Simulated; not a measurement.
MgO2: one atom moved along a line

Computed with DFT PBEsol, scalar-relativistic, plane waves, PAW. Cutoff 420 eV, Γ-centred 6×6×6 k-points, Gaussian smearing of 0.05 eV. No spin polarisation. Energies are free energies at this smearing, counted from the undisturbed cell; pressure is positive in compression.

Zero of the scan (relaxed at this level; it needn't be the usual structure):

```
CELL_PARAMETERS angstrom
-3.16765 -1.82884 3.45737
3.16765 -1.82884 3.45737
0.00000 3.65768 3.45737
ATOMIC_POSITIONS crystal
Mg 0.00000 0.00000 0.00000
Mg 0.50000 0.50000 0.00000
Mg 0.50000 0.00000 0.50000
Mg 0.00000 0.50000 0.50000
O 0.42914 0.42914 0.42914
O 0.92914 0.92914 0.42914
O 0.92914 0.42914 0.92914
O 0.42914 0.92914 0.92914
O 0.57086 0.57086 0.57086
O 0.07086 0.07086 0.57086
O 0.07086 0.57086 0.07086
O 0.57086 0.07086 0.07086
```

Atom 5 (O) is moved by x along the Cartesian unit vector (0.000, -0.879, -0.477); the cell and all other atoms stay fixed.

| x (Å) | ΔE (meV/cell) |
| --- | --- |
| -0.6000 | 1195.6 |
| -0.4800 | 895.5 |
| -0.3600 | 575.7 |
| -0.2400 | 286.5 |
| -0.1200 | 79.0 |
| 0.0000 | 0.0 |
| 0.2400 | 416.5 |
| 0.3600 | 1050.0 |
| 0.4800 | 2141.8 |
| 0.6000 | 3957.5 |

Question: Predict the gap on the mesh (eV) at each point.

Answer:
```tsv
x (Å)	gap on the mesh (eV)
-0.6000	2.15
-0.4800	2.21
-0.3600	2.31
-0.2400	2.42
-0.1200	2.49
0.0000	2.48
0.2400	1.80
0.3600	1.26
0.4800	0.76
0.6000	0.37
```

Cost: 10 runs of about 3.9 core-minutes in all, on Intel Xeon Platinum 8488C (Sapphire Rapids) (shared hosts).